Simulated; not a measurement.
# SnAu (Yuanjiangite) under changes of volume

One of the cells (22.210 Å³/atom); the others are scaled copies at fixed shape and fractional positions:

```
Au Sn
1.0
     4.31400    0.00000    0.00000
    -2.15700    3.73603    0.00000
     0.00000    0.00000    5.51200
Au Sn
2 2
Direct
  0.00000 0.00000 0.50000
  0.00000 0.00000 0.00000
  0.66667 0.33333 0.75000
  0.33333 0.66667 0.25000
```

* Program: an electronic-structure code
* Functional: LDA
* Potentials or basis: built-in PAW
* Cutoff: 420 eV (not typed: the program's choice for these potentials)
* k mesh: 7 × 7 × 5
* Occupations: fermi-dirac, width 0.05 eV
* Spin: no spin polarisation

| volume (Å³/atom) | energy over the lowest point (meV/atom) | pressure (GPa) |
| --- | --- | --- |
| 20.877 | ? | ? |
| 21.321 | 5.23 | 3.1 |
| 21.765 | 0.00 | 1.0 |
| 22.210 | 0.20 | -0.9 |
| 22.654 | 5.09 | -2.6 |
| 23.098 | 14.15 | -4.1 |
| 23.542 | 27.04 | -5.4 |

Problem. What does the run at 20.877 Å³/atom give?

Solution. Energy over the lowest point 16.87 meV/atom; pressure 5.6 GPa.

Worked out: A Birch-Murnaghan fit of order 3 (a polynomial in V^(-2/3)) to the other rows has its minimum at 21.97 Å³/atom with B0 = V·E''(V) = 90 GPa and B' = 4.8 at fixed shape and positions, which overstates the stiffness. It gives 16.42 meV/atom at 20.877 Å³/atom, against the run's 16.87, and -dE/dV = 5.2 GPa, against 5.6.

Energies are extrapolated to zero smearing.

Caveats: the PAW data sets come from PBE, with cores solved anew for the run's functional, which leaves a small shift of forces and pressure.

Run times: 7 timed runs behind this (LDA single point; inputs of 4 atoms) took 2.5 to 3.7 s of wall time each (median 3 s), on 2 threads of Arm Neoverse V1. Launch command: `dft run input.yaml --threads 2 --pin off --max-ram 5632MiB --backend cpu --events-out ev --progress --plain --runs-dir out`. The hosts were shared, and the program was a development build.
